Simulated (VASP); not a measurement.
# Al2ZnSe4 (I-4) in VASP: single point with PBE

Aim: the single point of Al2ZnSe4 with PBE.

All numbers are computed with VASP 6.6.1; they aren't measurements. Logs are shortened: lines on timing, memory, paths and dates and some standing lists are left out, and cuts for length are marked.

**1. Starting point**

It takes space group I-4 (No. 82, tetragonal). Conventional cell: a = 5.626 Å, b = 5.626 Å, c = 10.988 Å, α = 90.00°, β = 90.00°, γ = 90.00°. Al (site symmetry -4) is surrounded by 4 Se at 2.42 Å. Around Al (site symmetry -4) lie 4 Se at 2.43 Å. Zn (site symmetry -4) has 4 Se at 2.50 Å as nearest neighbours. Around Se (site symmetry 1) lie 2 Al at 2.42 to 2.43 Å and 1 Zn at 2.50 Å.

**2. Single point, PBE**

Contents of INCAR:

```
ALGO = Fast
EDIFF = 1E-6
ENCUT = 520
GGA = PE
ISIF = 2
ISMEAR = 0
LASPH = True
LCHARG = False
LREAL = False
LWAVE = False
NBANDS = 30
NELM = 100
PREC = Accurate
SIGMA = 0.02
```

Contents of KPOINTS:

```
k-points
0
Gamma
  8 8 8
```

Contents of POSCAR:

```
Al2ZnSe4
1.0
   -2.8130241577      2.8130241577      5.4941197839
    2.8130241577     -2.8130241577      5.4941197839
    2.8130241577      2.8130241577     -5.4941197839
Al Zn Se
2 1 4
Direct
    0.7500000000      0.2500000000      0.5000000000
    0.5000000000      0.5000000000      0.0000000000
    0.0000000000      0.0000000000      0.0000000000
    0.3801929014      0.3946818690      0.5109730019
    0.6053181310      0.1162911329      0.9855110324
    0.8837088671      0.8692198995      0.4890269981
    0.1307801005      0.6198070986      0.0144889676
```

Potentials or basis: VASP PAW PBE potentials, release 64 (Al, Zn, Se).

Started as:

```sh
cat potpaw_PBE.64/Al/POTCAR potpaw_PBE.64/Zn/POTCAR potpaw_PBE.64/Se/POTCAR > POTCAR
mpirun -np 1 vasp_std > vasp.out
```

OUTCAR:

```text
EDIFF = 1E-6
   ENCUT = 520
   GGA = PE
   ISIF = 2
   ISMEAR = 0
   LASPH = True
   LREAL = False
   NELM = 100
   PREC = Accurate

 ion  position               nearest neighbor table
   1  0.750  0.250  0.500-   6 2.42   4 2.42   7 2.42   5 2.42
   2  0.500  0.500  0.000-   5 2.43   6 2.43   4 2.43   7 2.43
   3  0.000  0.000  0.000-   6 2.50   7 2.50   4 2.50   5 2.50
   4  0.380  0.395  0.511-   1 2.42   2 2.43   3 2.50
   5  0.605  0.116  0.986-   1 2.42   2 2.43   3 2.50
   6  0.884  0.869  0.489-   1 2.42   2 2.43   3 2.50
   7  0.131  0.620  0.014-   1 2.42   2 2.43   3 2.50

  LATTYP: Found a body centered tetragonal cell.
 ALAT       =     5.6260483154
 C/A-ratio  =     1.9531008182

  Lattice vectors:

 A1 = (  -2.8130241577,   2.8130241577,   5.4941197839)
 A2 = (   2.8130241577,  -2.8130241577,   5.4941197839)
 A3 = (   2.8130241577,   2.8130241577,  -5.4941197839)

Analysis of symmetry for initial positions (statically):
=====================================================================
 Subroutine PRICEL returns:
 Original cell was already a primitive cell.

 Routine SETGRP: Setting up the symmetry group for a
 body centered tetragonal supercell.

 Subroutine GETGRP returns: Found  4 space group operations
 (whereof  4 operations were pure point group operations)
 out of a pool of 16 trial point group operations.

The static configuration has the point symmetry S_4 .

Analysis of symmetry for dynamics (positions and initial velocities):
=====================================================================
 Subroutine PRICEL returns:
 Original cell was already a primitive cell.

 Routine SETGRP: Setting up the symmetry group for a
 body centered tetragonal supercell.

 Subroutine GETGRP returns: Found  4 space group operations
 (whereof  4 operations were pure point group operations)
 out of a pool of 16 trial point group operations.

The dynamic configuration has the point symmetry S_4 .

 Subroutine INISYM returns: Found  4 space group operations
 (whereof  4 operations are pure point group operations),
 and found     1 'primitive' translations

----------------------------------------------------------------------------------------

                                     Primitive cell

  volume of cell :     173.9022

  direct lattice vectors                    reciprocal lattice vectors
    -2.813024158  2.813024158  5.494119784     0.000000000  0.177744652  0.091006389
     2.813024158 -2.813024158  5.494119784     0.177744652  0.000000000  0.091006389
     2.813024158  2.813024158 -5.494119784     0.177744652  0.177744652  0.000000000

  length of vectors
     6.783182293  6.783182293  6.783182293     0.199688067  0.199688067  0.251368898

  position of ions in fractional coordinates (direct lattice)
     0.750000000  0.250000000  0.500000000
     0.500000000  0.500000000  0.000000000
     0.000000000  0.000000000  0.000000000
     0.380192901  0.394681869  0.510973002
     0.605318131  0.116291133  0.985511032
     0.883708867  0.869219900  0.489026998
     0.130780100  0.619807099  0.014488968

  ion indices of the primitive-cell ions
   primitive index   ion index
                 1           1
                 2           2
                 3           3
                 4           4
                 5           5
                 6           6
                 7           7

----------------------------------------------------------------------------------------

 KPOINTS: k-points

Automatic generation of k-mesh.
 Grid dimensions read from file:
 generate k-points for:    8    8    8

 Generating k-lattice:

  Cartesian coordinates                     Fractional coordinates (reciprocal lattice)
     0.000000000  0.022218082  0.011375799     0.125000000  0.000000000  0.000000000
     0.022218082  0.000000000  0.011375799     0.000000000  0.125000000  0.000000000
     0.022218082  0.022218082  0.000000000     0.000000000  0.000000000  0.125000000

  Length of vectors
     0.024961008  0.024961008  0.031421112

  Shift w.r.t. Gamma in fractional coordinates (k-lattice)
     0.000000000  0.000000000  0.000000000

 Subroutine IBZKPT returns following result:
 ===========================================

 Found     78 irreducible k-points:

 Following reciprocal coordinates:
            Coordinates               Weight
  0.000000  0.000000  0.000000      1.000000
  0.125000  0.000000  0.000000      8.000000
  0.250000  0.000000  0.000000      8.000000
  0.375000  0.000000 -0.000000      8.000000
  0.500000  0.000000  0.000000      4.000000
  0.125000  0.125000  0.000000      8.000000
[... 16 lines left out ...]
 -0.375000  0.250000  0.000000      8.000000
  0.375000 -0.250000 -0.125000      8.000000
 [... further k-points ...]
   k-points           NKPTS =     78   k-points in BZ     NKDIM =     78   number of bands    NBANDS=     30
   number of dos      NEDOS =    301   number of ions     NIONS =      7
   total plane-waves  NPLWV = 125000
   dimension x,y,z NGX =    50 NGY =   50 NGZ =   50
   dimension x,y,z NGXF=   100 NGYF=  100 NGZF=  100
   ions per type =               2   1   4
   NGX,Y,Z   is equivalent  to a cutoff of  12.25, 12.25, 12.25 a.u.
   NGXF,Y,Z  is equivalent  to a cutoff of  24.51, 24.51, 24.51 a.u.
 SYSTEM =  unknown system
   PREC   = accura    normal or accurate (medium, high low for compatibility)
   ISTART =      0    job   : 0-new  1-cont  2-samecut
   ICHARG =      2    charge: 1-file 2-atom 10-const
   ISPIN  =      1    spin polarized calculation?
   LNONCOLLINEAR =      F non collinear calculations
   LSORBIT =      F    spin-orbit coupling
   LASPH  =      T    aspherical Exc in radial PAW
   ENCUT  =  520.0 eV  38.22 Ry    6.18 a.u.  12.61 12.61 12.61*2*pi/ulx,y,z
   NELM   =    100;   NELMIN=  2; NELMDL= -5     # of ELM steps
   EDIFF  = 0.1E-05   stopping-criterion for ELM
   LREAL  =      F    real-space projection
   EDIFFG = 0.1E-04   stopping-criterion for IOM
   NSW    =      0    number of steps for IOM
   IBRION =     -1    ionic relax: 0-MD 1-quasi-New 2-CG
   NFREE  =      0    steps in history (QN), initial steepest desc. (CG)
   ISIF   =      2    stress and relaxation
   ISYM   =      2    0-nonsym 1-usesym 2-fastsym
   POTIM  = 0.5000    time-step for ionic-motion
   TEBEG  =    0.0;   TEEND  =   0.0 temperature during run
   PSTRESS=    0.0 pullay stress
   NELECT =      42.0000    total number of electrons
   NUPDOWN=      -1.0000    fix difference up-down
   EMIN   =  10.00;   EMAX   =-10.00  energy-range for DOS
   EFERMI =   0.00;   METHOD = LEGACY
   ISMEAR =     0;   SIGMA  =   0.02  broadening in eV -4-tet -1-fermi 0-gaus
   EFERMI_NEDOS =   21; number of points for ismear=-14 and -15
   IALGO  =     68    algorithm
   IMIX   =      4    mixing-type and parameters
     AMIX     =   0.40;   BMIX     =  1.00
     AMIX_MAG =   1.60;   BMIX_MAG =  1.00
  volume/ion in A,a.u.               =      24.84       167.65
  Fermi-wavevector in a.u.,A,eV,Ry     =   1.019506  1.926586 14.141780  1.039392
  Thomas-Fermi vector in A             =   2.153023
   LORBIT       =      0    0 simple, 1 ext, 2 COOP (PROOUT), +10 PAW based schemes
   GGA     = PE    functional components
   LHFCALC =     F    Hartree Fock is set to
   AEXX    =    0.0000 exact exchange contribution
   IVDW    =     0    specifies the selected vdW correction
   LEPSILON=     F    determine dielectric tensor
   LRPA    =     F    only Hartree local field effects (RPA)
 non-spin polarized calculation
 RMM-DIIS sequential band-by-band and
 Gauss-broadening in eV      SIGMA  =   0.02
  energy-cutoff  :      520.00
  volume of cell :      173.90
 maximum number of plane-waves:      4732
   NGX = 25   NGY = 25   NGZ = 25

 number of electron      42.0000002 magnetization

 Free energy of the ion-electron system (eV)
  ---------------------------------------------------
  ext. energy  EPLUGINS =         0.00000000
  ---------------------------------------------------
  free energy    TOTEN  =       -28.44065625 eV

  energy without entropy =      -28.44065625  energy(sigma->0) =      -28.44065625

 E-fermi :   2.0841     XC(G=0):  -8.8287

 val. band max:        1.9754428514   @ k =   0.0000   0.0000   0.0000
 cond. band min:       4.1185486875   @ k =   0.0000   0.0000   0.0000
 fundamental gap:      2.1431058361
 Fermi energy:         2.0840768684

 k-point     1 :       0.0000    0.0000    0.0000
  band No.  band energies     occupation
      1     -10.9071      2.00000
      2      -9.6617      2.00000
      3      -9.6617      2.00000
      4      -9.6281      2.00000
      5      -4.0346      2.00000
      6      -3.9690      2.00000
[... 22 lines left out ...]
     29       7.8248      0.00000
     30       7.9301      0.00000

 k-point     2 :       0.1250    0.0000    0.0000
  band No.  band energies     occupation
      1     -10.8609      2.00000
      2      -9.6953      2.00000
      3      -9.6821      2.00000
      4      -9.6415      2.00000
      5      -4.0327      2.00000
      6      -3.9763      2.00000
[... 22 lines left out ...]
     29       7.9213      0.00000
     30       8.1514      0.00000

 k-point     3 :       0.2500    0.0000    0.0000
  band No.  band energies     occupation
      1     -10.7287      2.00000
      2      -9.8089      2.00000
      3      -9.7211      2.00000
      4      -9.6737      2.00000
      5      -4.0397      2.00000
      6      -4.0079      2.00000
[... 22 lines left out ...]
     29       8.0907      0.00000
     30       8.5602      0.00000

 k-point     4 :       0.3750    0.0000   -0.0000
  band No.  band energies     occupation
      1     -10.5330      2.00000
      2      -9.9950      2.00000
      3      -9.7525      2.00000
      4      -9.7070      2.00000
      5      -4.0790      2.00000
      6      -4.0056      2.00000
[... 22 lines left out ...]
     29       8.2043      0.00000
     30       8.8099      0.00000

 k-point     5 :       0.5000    0.0000    0.0000
  band No.  band energies     occupation
      1     -10.3733      2.00000
      2     -10.1528      2.00000
      3      -9.7637      2.00000
      4      -9.7213      2.00000
      5      -4.0973      2.00000
      6      -3.9992      2.00000
[... 22 lines left out ...]
     29       8.1900      0.00000
     30       8.4437      0.00000
[... 526 lines left out ...]
     29       8.3033      0.00000
     30       8.6404      0.00000

 k-point    22 :       0.5000   -0.2500   -0.2500
  band No.  band energies     occupation
      1     -10.3004      2.00000
      2     -10.0604      2.00000
      3      -9.8942      2.00000
      4      -9.7418      2.00000
      5      -4.0724      2.00000
      6      -4.0079      2.00000
[... 22 lines left out ...]
     29       8.3448      0.00000
     30       8.5920      0.00000

 k-point    23 :      -0.3750    0.2500    0.0000
  band No.  band energies     occupation
      1     -10.4788      2.00000
      2      -9.9341      2.00000
      3      -9.8527      2.00000
      4      -9.7020      2.00000
      5      -4.0455      2.00000
      6      -3.9813      2.00000
[... 22 lines left out ...]
     29       8.4671      0.00000
     30       8.8142      0.00000

 k-point    24 :       0.3750   -0.2500   -0.1250
  band No.  band energies     occupation
      1     -10.4786      2.00000
      2      -9.9252      2.00000
      3      -9.8682      2.00000
      4      -9.6955      2.00000
      5      -4.0523      2.00000
      6      -3.9805      2.00000
[... 22 lines left out ...]
     29       8.4205      0.00000
     30       8.5918      0.00000

 [... further k-points ...]

------------------------ aborting loop because EDIFF is reached ----------------------------------------

  FORCE on cell =-STRESS in cart. coord.  units (eV):
  Direction    XX          YY          ZZ          XY          YZ          ZX
  --------------------------------------------------------------------------------------
  -------------------------------------------------------------------------------------
  Total        0.0928969      0.0928969      0.0785836      0.0000012      0.0000000      0.0000000
  in kB        0.8558678      0.8558678      0.7239986      0.0000115      0.0000000      0.0000000
  external PRESSURE =       0.8119114 kB  Pullay stress =       0.0000000 kB

 VOLUME and BASIS-vectors are now :
 -----------------------------------------------------------------------------
  energy-cutoff  :      520.00
  volume of cell :      173.90
      direct lattice vectors                 reciprocal lattice vectors
    -2.813024158  2.813024158  5.494119784     0.000000000  0.177744652  0.091006389
     2.813024158 -2.813024158  5.494119784     0.177744652  0.000000000  0.091006389
     2.813024158  2.813024158 -5.494119784     0.177744652  0.177744652  0.000000000

 POSITION                                       TOTAL-FORCE (eV/Angst)
 -----------------------------------------------------------------------------------
     -0.00000      2.81302      2.74706        -0.000000      0.000000     -0.000000
      0.00000      0.00000      5.49412        -0.000000      0.000000     -0.000000
      0.00000      0.00000      0.00000        -0.000000      0.000000     -0.000000
      1.47814      1.39662      1.44991         0.007696      0.005100      0.012473
      1.39662      4.14791     -1.44991         0.005100     -0.007696     -0.012473
      1.33489      1.41640      6.94403        -0.007696     -0.005100      0.012473
      1.41640     -1.33489      4.04421        -0.005100      0.007696     -0.012473
 -----------------------------------------------------------------------------------
    total drift:                               -0.000009     -0.000009     -0.000011

  FREE ENERGIE OF THE ION-ELECTRON SYSTEM (eV)
  ---------------------------------------------------
  free  energy   TOTEN  =       -28.4406562480 eV

  energy  without entropy=      -28.4406562480  energy(sigma->0) =      -28.44065625
```

Run time: 5.8 min. Hardware: 1 thread of Intel Xeon 6975P-C (Granite Rapids), shared host; peak memory 0.61 GiB.

Results:

| Property | Result |
| --- | --- |
| Free energy | -28.4407 eV |
| Pressure | 0.1 GPa |
| Largest force | 0.016 eV/Å |
| Band gap on the k mesh | 2.14 eV, direct |

Forces on the atoms (eV/Å):
```
Al   0.000  0.000  0.000
Al   0.000  0.000  0.000
Zn   0.000  0.000  0.000
Se   0.008  0.005  0.012
Se   0.005 -0.008 -0.012
Se  -0.008 -0.005  0.012
Se  -0.005  0.008 -0.012
```

A k mesh can miss the band edges.
